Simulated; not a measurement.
TlI

The computed numbers are results of r²SCAN, scalar-relativistic (no spin polarisation) in a plane-wave PAW code at 500 eV, Γ-centred 6×6×4 mesh, 0.05 eV Gaussian smearing. The datasets are the program's generated set soft_2.

```
Tl I
1.0
     2.33859   -6.53014    0.00000
     2.33859    6.53014    0.00000
     0.00000    0.00000    5.25724
Tl I
2 2
Direct
  0.60867 0.39133 0.25000
  0.39133 0.60867 0.75000
  0.86425 0.13575 0.25000
  0.13575 0.86425 0.75000
```

The chain of runs began from a cell as deposited in COD, expanded in volume.

Cell and atoms are those of this level's equilibrium.

Elastic constants come from the stress of slightly strained cells with relaxed atoms, in GPa, Voigt order xx, yy, zz, yz, xz, xy in the Cartesian frame of the vectors above.

```
25.11  5.07 17.77  0.00  0.00  0.00
 5.07 28.24  7.81  0.00  0.00  0.00
17.77  7.81 23.62  0.00  0.00  0.00
 0.00  0.00  0.00  6.62  0.00  0.00
 0.00  0.00  0.00  0.00 17.34  0.00
 0.00  0.00  0.00  0.00  0.00  3.22
```

Q: Work out the Voigt, Reuss and Hill moduli.

A: Voigt: K = (C11 + C22 + C33 + 2(C12 + C13 + C23))/9 = 15.4 GPa, G = (C11 + C22 + C33 − C12 − C13 − C23 + 3(C44 + C55 + C66))/15 = 8.5 GPa. Reuss, from the compliances S = C⁻¹: K = 15.2 GPa, G = 5.5 GPa. Hill means: K = 15.3 GPa, G = 7.0 GPa.

Q: And Young's modulus, Poisson's ratio, Pugh's ratio and the anisotropy?

A: E = 9KG/(3K + G) = 18.2 GPa, ν = (3K − 2G)/(6K + 2G) = 0.30, K/G = 2.18 (over the 1.75 that Pugh's rule, made for metals, takes as the line between brittle and ductile), universal anisotropy index 5G_V/G_R + K_V/K_R − 6 = 2.8. The eigenvalues of C are 3.2, 6.3, 6.6, 17.3, 24, 47 GPa, all positive.

Q: What sound velocities and Debye temperature follow for a polycrystal?

A: With a density of 6.852 g/cm³ (mean mass 165.6 u, 40.14 Å³/atom), K = 15.26 and G = 6.99 GPa from the unrounded constants, v_l = √((K + 4G/3)/ρ) = 1890 m/s and v_t = √(G/ρ) = 1010 m/s. The mean [(1/v_l³ + 2/v_t³)/3]^(−1/3) is 1130 m/s, and θ_D = (ħ/k_B)(6π²/V)^(1/3) v_m ≈ 98 K, with V the volume an atom. This is the low-temperature, elastic estimate.

The equation of state, an independent route, gives B0 = 14.7 GPa; its match is the Reuss value, 15.2 GPa, which holds for uniform pressure.

Run time: 6.6 min on 4 threads of Intel(R) Xeon(R) Platinum 8259CL CPU @ 2.50GHz (Skylake/Cascade Lake), on a shared host, peak memory 1.4 GiB.

Kohn–Sham gaps of semilocal functionals lie under measured ones, often by a third or more. No spin–orbit coupling, a notable omission for heavy elements. For this crystal the k-mesh misses a band edge: under r²SCAN at the relaxed cell a band path gives a gap of 2.53 eV where the mesh alone gives 2.78 eV, so gaps on the mesh are upper bounds.
